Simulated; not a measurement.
# NbRu3: zone-centre modes at 6 GPa

Method: DFT PBEsol, scalar-relativistic, plane waves, PAW. Cutoff 420 eV, 12×12×12 k-points (Γ-centred), Fermi-Dirac smearing of 0.15 eV. No spin polarisation. Phonons by linear response, acoustic sum rule imposed.

The cell, relaxed at 6 GPa:
```xyz
4
Lattice="3.8288 0.0000 0.0000 0.0000 3.8288 0.0000 0.0000 0.0000 3.8288" Properties=species:S:1:pos:R:3 pbc="T T T"
Nb    0.0000    0.0000    0.0000
Ru    0.0000    1.9144    1.9144
Ru    1.9144    0.0000    1.9144
Ru    1.9144    1.9144    0.0000
```

In a metal, frequencies and elastic constants depend on the k mesh and the smearing, soft modes and shear constants most. Other phases may be more stable at this pressure.

Optical modes at Γ; i marks an imaginary frequency:
```csv
frequency (cm⁻¹),degeneracy
154,3
172,3
223,3
```

All 9 optical modes at Γ are real: no displacement of atoms at fixed cell lowers the energy to second order. Strains and modes at other wave vectors aren't tested by this run.

Timing: a run of the PBEsol phonon calculation behind this took 5.7 min of wall time on one thread of Arm Neoverse V1, with a peak memory of 2.1 GiB. The host was shared with other jobs. The program was a development build.
